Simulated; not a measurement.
# GeSe2: how the k-point mesh moves the results

Theory: DFT PBE, scalar-relativistic, plane waves, PAW.

```xyz
6
Lattice="-2.9683 2.9683 4.7857 2.9683 -2.9683 4.7857 2.9683 2.9683 -4.7857" Properties=species:S:1:pos:R:3 pbc="T T T"
Ge    0.0000    2.9683    2.3928
Ge    0.0000    0.0000    0.0000
Se    1.4842    1.5557    3.5892
Se    1.5557   -1.4842    5.9821
Se    1.4127    4.4525    1.1964
Se    1.4842    1.4127   -1.1964
```

- plane-wave cutoff: 420 eV
- occupation rule: Gaussian smearing, 0.02 eV
- spin treatment: unpolarised

The atoms are held and the k-point mesh is swept. Energies are extrapolated to zero smearing and count from the reference run, 8×8×8. The cell isn't necessarily relaxed at this level. The meshes are Γ-centred. Pressure is positive in compression.

Times are rough; the reference took 59 s on 1 thread of Intel(R) Xeon(R) Platinum 8259CL CPU @ 2.50GHz (Skylake/Cascade Lake), with other jobs on the host, peak memory 0.71 GiB.

**Question.** Tried: 1×1×1, 2×2×2, 4×4×4, 6×6×6, 8×8×8. From which k-point mesh on does the energy per atom stay within 100, 10 and 1 meV of the reference?

**Answer.** 1×1×1 for 100 meV, 4×4×4 for 10 meV, 4×4×4 for 1 meV. The reference itself isn't shown to be converged. At 4×4×4, where the energy is within 10 meV, force components already agree to within 0.002 eV/Å, where the largest force is 0.293 eV/Å.

| mesh | ΔE (meV/atom) | P (GPa) | largest change of a force component (eV/Å) | gap on mesh (eV) | irreducible points | wall time (s) |
| --- | --- | --- | --- | --- | --- | --- |
| 1×1×1 | -32.4 | 1.41 | 0.315 | 1.747 | 1 | 2.2 |
| 2×2×2 | 18.6 | 2.22 | 0.080 | 1.656 | 4 | 3.8 |
| 4×4×4 | 0.22 | 2.07 | 0.002 | 1.663 | 13 | 11 |
| 6×6×6 | 0.01 | 2.07 | 0.000 | 1.663 | 30 | 33 |
| 8×8×8 | 0.00 | 2.07 | 0.000 | 1.663 | 59 | 59 |

This form isn't the usual stable structure of the compound.